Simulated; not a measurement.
The system is SnAs.

```
Sn As
1.0
     0.00000    2.84050    2.84050
     2.84050    0.00000    2.84050
     2.84050    2.84050    0.00000
Sn As
1 1
Direct
  0.00000 0.00000 0.00000
  0.50000 0.50000 0.50000
```

Base run:

* Program: an electronic-structure code
* Functional: PBEsol
* Potentials or basis: built-in PAW
* Cutoff: 420 eV
* Density cutoff: 1680 eV
* k mesh: 8 × 8 × 8
* Occupations: fermi-dirac, width 0.05 eV
* Spin: no spin polarisation

Its results: band gap on the k mesh none (metal or under the smearing width); pressure 1.4 GPa.

The run is repeated on the same cell with these changes: functional from PBEsol to BLYP. What comes out?

Band gap on the k mesh none (metal or under the smearing width); pressure 10.2 GPa.

BLYP binds less tightly than PBEsol, so the same cell stands under more pressure.

Caveats: the PAW data sets come from PBE, with cores solved anew for the run's functional, which leaves a small shift of forces and pressure; the density of states is complete only up to the lowest level of the last band computed (some runs); the potentials were made for another functional, which shifts forces and pressure (some runs).

Not every run made on this cell is shown here.

Of two timed runs behind this (inputs of 2 atoms), the shorter took 1.6 s of wall time and the longer 2 s, on 2 threads of AMD EPYC 7R13 (Zen 3) or Arm Neoverse V2. Among them: BLYP band structure, 2 s. The hosts were shared with other jobs. The program was a development build.
